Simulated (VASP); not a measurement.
# AgI (Fm-3m) in VASP: a series of runs

One crystal, AgI, is run at these levels: r2SCAN0+D4, PBE, PBE+D4; tasks: single point.

Everything below comes from runs of VASP 6.6.1. Logs are shortened: lines on timing, memory, paths and dates and some standing lists are left out, and cuts for length are marked.

## (1) The crystal as given

Symmetry: Fm-3m, No. 225, cubic system. The conventional cell has a = 6.128 Å, b = 6.128 Å, c = 6.128 Å, α = 90.00°, β = 90.00°, γ = 90.00°. Around I (site symmetry m-3m) lie 6 Ag at 3.06 Å. Ag (site symmetry m-3m) is surrounded by 6 I at 3.06 Å.

Measurements of this composition are mostly on another form, of space group No. 229.

## (2) Single point, r2SCAN0+D4, collinear spin, typed start

Input file POSCAR:

```
AgI
1.0
    0.0000000000      3.0637980340      3.0637980340
    3.0637980340      0.0000000000      3.0637980340
    3.0637980340      3.0637980340      0.0000000000
I Ag
1 1
Direct
    0.5000000000      0.5000000000      0.5000000000
    0.0000000000      0.0000000000      0.0000000000
```

Input file INCAR.step1:

```
  ALGO = Normal
  EDIFF = 1E-5
  ENCUT = 520
  GGA = PE
  ISIF = 2
  ISMEAR = 0
  ISPIN = 2
  LASPH = True
  LCHARG = False
  LMAXMIX = 4
  LORBIT = 11
  LREAL = False
  LWAVE = True
  MAGMOM = 0.5 0
  NBANDS = 20
  NELM = 150
  PREC = Accurate
  SIGMA = 0.01
```

Input file INCAR.step2:

```
  AEXX = 0.25
  ALGO = Normal
  EDIFF = 1E-7
  ENCUT = 520
  HFRCUT = -1
  ISIF = 2
  ISMEAR = 0
  ISPIN = 2
  ISTART = 1
  IVDW = 13
  LASPH = True
  LCHARG = False
  LHFCALC = True
  LMAXMIX = 4
  LMIXTAU = True
  LORBIT = 11
  LREAL = False
  LWAVE = False
  MAGMOM = 0.5 0
  METAGGA = R2SCAN
  NBANDS = 20
  NELM = 150
  PREC = Accurate
  PRECFOCK = Normal
  SIGMA = 0.01
  VDW_A1 = 0.4778
  VDW_A2 = 5.8779
  VDW_S6 = 1.0
  VDW_S8 = 0.8992
```

Input file KPOINTS:

```
k-points
0
Gamma
  4 4 4
```

Potentials or basis: VASP PAW PBE potentials, release 64 (I, Ag).

Run with:

```
$ cat potpaw_PBE.64/I/POTCAR potpaw_PBE.64/Ag/POTCAR > POTCAR
$ cp INCAR.step1 INCAR
$ mpirun -np 1 vasp_std > vasp.out
$ cp INCAR.step2 INCAR
$ mpirun -np 1 vasp_std > vasp.out
```

OUTCAR:

```text
AEXX = 0.25
   EDIFF = 1E-7
   ENCUT = 520
   ISIF = 2
   ISMEAR = 0
   ISPIN = 2
   ISTART = 1
   IVDW = 13
   LASPH = True
   LHFCALC = True
   LORBIT = 11
   LREAL = False
   METAGGA = R2SCAN
   NELM = 150
   PREC = Accurate
   PRECFOCK = Normal

 ion  position               nearest neighbor table
   1  0.500  0.500  0.500-   2 3.06   2 3.06   2 3.06   2 3.06   2 3.06   2 3.06
   2  0.000  0.000  0.000-   1 3.06   1 3.06   1 3.06   1 3.06   1 3.06   1 3.06

  LATTYP: Found a face centered cubic cell.
 ALAT       =     6.1275960680

  Lattice vectors:

 A1 = (   0.0000000000,   3.0637980340,   3.0637980340)
 A2 = (   3.0637980340,   0.0000000000,   3.0637980340)
 A3 = (   3.0637980340,   3.0637980340,   0.0000000000)

Analysis of symmetry for initial positions (statically):
=====================================================================
 Subroutine PRICEL returns:
 Original cell was already a primitive cell.

 Routine SETGRP: Setting up the symmetry group for a
 face centered cubic supercell.

 Subroutine GETGRP returns: Found 48 space group operations
 (whereof 48 operations were pure point group operations)
 out of a pool of 48 trial point group operations.

The static configuration has the point symmetry O_h .

Analysis of symmetry for dynamics (positions and initial velocities):
=====================================================================
 Subroutine PRICEL returns:
 Original cell was already a primitive cell.

 Routine SETGRP: Setting up the symmetry group for a
 face centered cubic supercell.

 Subroutine GETGRP returns: Found 48 space group operations
 (whereof 48 operations were pure point group operations)
 out of a pool of 48 trial point group operations.

The dynamic configuration has the point symmetry O_h .

Analysis of structural, dynamic, and magnetic symmetry:
=====================================================================
 Subroutine PRICEL returns:
 Original cell was already a primitive cell.

 Routine SETGRP: Setting up the symmetry group for a
 face centered cubic supercell.

 Subroutine GETGRP returns: Found 48 space group operations
 (whereof 48 operations were pure point group operations)
 out of a pool of 48 trial point group operations.

The overall configuration has the point symmetry O_h .

 Subroutine INISYM returns: Found 48 space group operations
 (whereof 48 operations are pure point group operations),
 and found     1 'primitive' translations

----------------------------------------------------------------------------------------

                                     Primitive cell

  volume of cell :      57.5189

  direct lattice vectors                    reciprocal lattice vectors
     0.000000000  3.063798034  3.063798034    -0.163196136  0.163196136  0.163196136
     3.063798034  0.000000000  3.063798034     0.163196136 -0.163196136  0.163196136
     3.063798034  3.063798034  0.000000000     0.163196136  0.163196136 -0.163196136

  length of vectors
     4.332864732  4.332864732  4.332864732     0.282663999  0.282663999  0.282663999

  position of ions in fractional coordinates (direct lattice)
     0.500000000  0.500000000  0.500000000
     0.000000000  0.000000000  0.000000000

  ion indices of the primitive-cell ions
   primitive index   ion index
                 1           1
                 2           2

----------------------------------------------------------------------------------------

 KPOINTS: k-points

Automatic generation of k-mesh.
 Grid dimensions read from file:
 generate k-points for:    4    4    4

 Generating k-lattice:

  Cartesian coordinates                     Fractional coordinates (reciprocal lattice)
    -0.040799034  0.040799034  0.040799034     0.250000000  0.000000000  0.000000000
     0.040799034 -0.040799034  0.040799034     0.000000000  0.250000000  0.000000000
     0.040799034  0.040799034 -0.040799034     0.000000000  0.000000000  0.250000000

  Length of vectors
     0.070666000  0.070666000  0.070666000

  Shift w.r.t. Gamma in fractional coordinates (k-lattice)
     0.000000000  0.000000000  0.000000000

 Subroutine IBZKPT returns following result:
 ===========================================

 Found      8 irreducible k-points:

 Following reciprocal coordinates:
            Coordinates               Weight
  0.000000  0.000000  0.000000      1.000000
  0.250000  0.000000  0.000000      8.000000
  0.500000  0.000000  0.000000      4.000000
  0.250000  0.250000  0.000000      6.000000
  0.500000  0.250000  0.000000     24.000000
 -0.250000  0.250000  0.000000     12.000000
  0.500000  0.500000  0.000000      3.000000
 -0.250000  0.500000  0.250000      6.000000
   k-points           NKPTS =      8   k-points in BZ     NKDIM =     64   number of bands    NBANDS=     20
   number of dos      NEDOS =    301   number of ions     NIONS =      2
   total plane-waves  NPLWV =  32768
   dimension x,y,z NGX =    32 NGY =   32 NGZ =   32
   dimension x,y,z NGXF=    64 NGYF=   64 NGZF=   64
   ions per type =               1   1
   NGX,Y,Z   is equivalent  to a cutoff of  12.28, 12.28, 12.28 a.u.
   NGXF,Y,Z  is equivalent  to a cutoff of  24.56, 24.56, 24.56 a.u.
 SYSTEM =  unknown system
   PREC   = accura    normal or accurate (medium, high low for compatibility)
   ISTART =      1    job   : 0-new  1-cont  2-samecut
   ICHARG =      0    charge: 1-file 2-atom 10-const
   ISPIN  =      2    spin polarized calculation?
   LNONCOLLINEAR =      F non collinear calculations
   LSORBIT =      F    spin-orbit coupling
   LASPH  =      T    aspherical Exc in radial PAW
   ENCUT  =  520.0 eV  38.22 Ry    6.18 a.u.   8.06  8.06  8.06*2*pi/ulx,y,z
   NELM   =    150;   NELMIN=  2; NELMDL=  0     # of ELM steps
   EDIFF  = 0.1E-06   stopping-criterion for ELM
   LREAL  =      F    real-space projection
   EDIFFG = 0.1E-05   stopping-criterion for IOM
   NSW    =      0    number of steps for IOM
   IBRION =     -1    ionic relax: 0-MD 1-quasi-New 2-CG
   NFREE  =      0    steps in history (QN), initial steepest desc. (CG)
   ISIF   =      2    stress and relaxation
   ISYM   =      3    0-nonsym 1-usesym 2-fastsym
   POTIM  = 0.5000    time-step for ionic-motion
   TEBEG  =    0.0;   TEEND  =   0.0 temperature during run
   PSTRESS=    0.0 pullay stress
   NELECT =      18.0000    total number of electrons
   NUPDOWN=      -1.0000    fix difference up-down
   EMIN   =  10.00;   EMAX   =-10.00  energy-range for DOS
   EFERMI =   0.00;   METHOD = LEGACY
   ISMEAR =     0;   SIGMA  =   0.01  broadening in eV -4-tet -1-fermi 0-gaus
   EFERMI_NEDOS =   21; number of points for ismear=-14 and -15
   IALGO  =     38    algorithm
   IMIX   =      1    mixing-type and parameters
     AMIX     =   0.40;   BMIX     =  1.00
     AMIX_MAG =   1.60;   BMIX_MAG =  1.00
  volume/ion in A,a.u.               =      28.76       194.08
  Fermi-wavevector in a.u.,A,eV,Ry     =   1.111464  2.100363 16.807998  1.235353
  Thomas-Fermi vector in A             =   2.248028
   LORBIT       =     11    0 simple, 1 ext, 2 COOP (PROOUT), +10 PAW based schemes
   METAGGA = R2SCAN    functional components
   LHFCALC =     T    Hartree Fock is set to
   PRECFOCK=normal    Normal, Fast or Accurate (Low or Medium for compatibility)
   ENCUT4O =  -1.0   cutoff for four orbital integrals eV
   NKREDX  =     1    reduce k-point grid by
   NKREDY  =     1    reduce k-point grid by
   NKREDZ  =     1    reduce k-point grid by
   AEXX    =    0.2500 exact exchange contribution
   HFSCREEN=    0.0000 screening length (either q_TF or 0.3 A-1)
   HFSCREENC=   0.0000 screening length for correlation (either q_TF or 0.3 A-1)
   ENCUTFOCK=  -1.0 apply spherical cutoff to Coloumb kernel
   IVDW    =    13    specifies the selected vdW correction
   LEPSILON=     F    determine dielectric tensor
   LRPA    =     F    only Hartree local field effects (RPA)
 spin polarized calculation
 Gauss-broadening in eV      SIGMA  =   0.01
  energy-cutoff  :      520.00
  volume of cell :       57.52
 maximum number of plane-waves:      1572
  NGX = 28; NGY = 28; NGZ = 28

 number of electron      18.0000005 magnetization       0.0000000

 number of electron      18.0000005 magnetization      -0.0000000

 Free energy of the ion-electron system (eV)
  ---------------------------------------------------
  ext. energy  EPLUGINS =         0.00000000
  ---------------------------------------------------
  free energy    TOTEN  =       -37.65858691 eV

  energy without entropy =      -37.65858691  energy(sigma->0) =      -37.65858691

 E-fermi :   3.5423     XC(G=0):  -7.8108

 val. band max:        3.4965863283   @ k =   0.5000   0.0000   0.0000
 cond. band min:       6.3536034343   @ k =   0.5000   0.5000   0.0000
 fundamental gap:      2.8570171060
 Fermi energy:         3.5423425210

 spin component 1

 k-point     1 :       0.0000    0.0000    0.0000
  band No.  band energies     occupation
      1     -10.6245      1.00000
      2      -0.4854      1.00000
      3      -0.4854      1.00000
      4      -0.4096      1.00000
      5      -0.4096      1.00000
      6      -0.4096      1.00000
[... 12 lines left out ...]
     19      16.8114      0.00000
[... 144 lines left out ...]
      3      -0.7605      1.00000
      4      -0.7605      1.00000
      5      -0.1316      1.00000
      6      -0.0439      1.00000
[... 12 lines left out ...]
     19      21.8626      0.00000
     20      22.2980      0.00000
 Fermi energy:         3.5423425210

 spin component 2

 k-point     1 :       0.0000    0.0000    0.0000
  band No.  band energies     occupation
      1     -10.6245      1.00000
      2      -0.4854      1.00000
      3      -0.4854      1.00000
      4      -0.4096      1.00000
      5      -0.4096      1.00000
      6      -0.4096      1.00000
[... 12 lines left out ...]
     19      16.8114      0.00000
[... 145 lines left out ...]
      4      -0.7605      1.00000
      5      -0.1316      1.00000
      6      -0.0439      1.00000
[... 12 lines left out ...]
     19      21.8626      0.00000
     20      22.2980      0.00000

------------------------ aborting loop because EDIFF is reached ----------------------------------------

  DFT-D4 for vdW energy calculation

  Edisp (eV):   -0.37335

  FORCE on cell =-STRESS in cart. coord.  units (eV):
  Direction    XX          YY          ZZ          XY          YZ          ZX
  --------------------------------------------------------------------------------------
  -------------------------------------------------------------------------------------
  Total      -0.22814    -0.22814    -0.22814    -0.00000    -0.00000     0.00000
  in kB      -6.35472    -6.35472    -6.35472    -0.00000    -0.00000     0.00000
  external pressure =       -6.35 kB  Pullay stress =        0.00 kB

 VOLUME and BASIS-vectors are now :
 -----------------------------------------------------------------------------
  energy-cutoff  :      520.00
  volume of cell :       57.52
      direct lattice vectors                 reciprocal lattice vectors
     0.000000000  3.063798034  3.063798034    -0.163196136  0.163196136  0.163196136
     3.063798034  0.000000000  3.063798034     0.163196136 -0.163196136  0.163196136
     3.063798034  3.063798034  0.000000000     0.163196136  0.163196136 -0.163196136

 POSITION                                       TOTAL-FORCE (eV/Angst)
 -----------------------------------------------------------------------------------
      3.06380      3.06380      3.06380         0.000000      0.000000     -0.000000
      0.00000      0.00000      0.00000        -0.000000     -0.000000      0.000000
 -----------------------------------------------------------------------------------
    total drift:                                0.000000     -0.000000      0.000000

  FREE ENERGIE OF THE ION-ELECTRON SYSTEM (eV)
  ---------------------------------------------------
  free  energy   TOTEN  =       -38.0319363554 eV

  energy  without entropy=      -38.0319363554  energy(sigma->0) =      -38.03193636

 total charge

# of ion       s       p       d       tot
------------------------------------------
    1        1.503   2.891   0.020   4.413
    2        0.214   0.141   9.406   9.761
--------------------------------------------------
tot          1.717   3.032   9.426  14.174

 magnetization (x)

# of ion       s       p       d       tot
------------------------------------------
    1       -0.000   0.000  -0.000  -0.000
    2       -0.000   0.000  -0.000  -0.000
--------------------------------------------------
tot         -0.000   0.000  -0.000  -0.000
```

It took 34 min on 1 thread of Intel Xeon Platinum 8488C (Sapphire Rapids), shared host; peak memory 0.24 GiB.

What came out:

```
Free energy                                           : -38.0319 eV
Pressure                                              : -0.6 GPa
Band gap on the k mesh                                : 2.86 eV, indirect (least direct gap 4.54 eV)
Net moment                                            : 0.00 μB per cell
Valence electrons inside the program's atomic spheres : I 4.41; Ag 9.76
Dispersion energy per atom                            : -0.187 eV
```

Levels at points of the mesh, in eV from the valence-band top:
Spin up:
```
           k point  band 6  band 7  band 8  band 9  band 10  band 11  band 12  band 13
(0.00, 0.00, 0.00)   -3.91   -1.27   -1.27   -1.27     3.27    10.33    10.33    10.33
(0.50, 0.00, 0.00)   -3.71   -3.16    0.00    0.00     5.41     7.60     7.60     8.70
(0.50, 0.50, 0.00)   -3.63   -3.43   -2.46   -2.46     2.86     7.50    11.89    12.73
```
Spin down:
```csv
k point,band 6,band 7,band 8,band 9,band 10,band 11,band 12,band 13
"(0.00, 0.00, 0.00)",-3.91,-1.27,-1.27,-1.27,3.27,10.33,10.33,10.33
"(0.50, 0.00, 0.00)",-3.71,-3.16,0.00,0.00,5.41,7.60,7.60,8.70
"(0.50, 0.50, 0.00)",-3.63,-3.43,-2.46,-2.46,2.86,7.50,11.89,12.73
```

Caveat: the k mesh is coarse (spacing up to 0.44 Å⁻¹), so the values aren't converged, least of all with exact exchange; the PAW data sets were made with another functional, which shifts forces and pressure a little; spin-orbit coupling is left out, which moves the levels of the heavy elements.

(Part 1 of 2 ends here.)
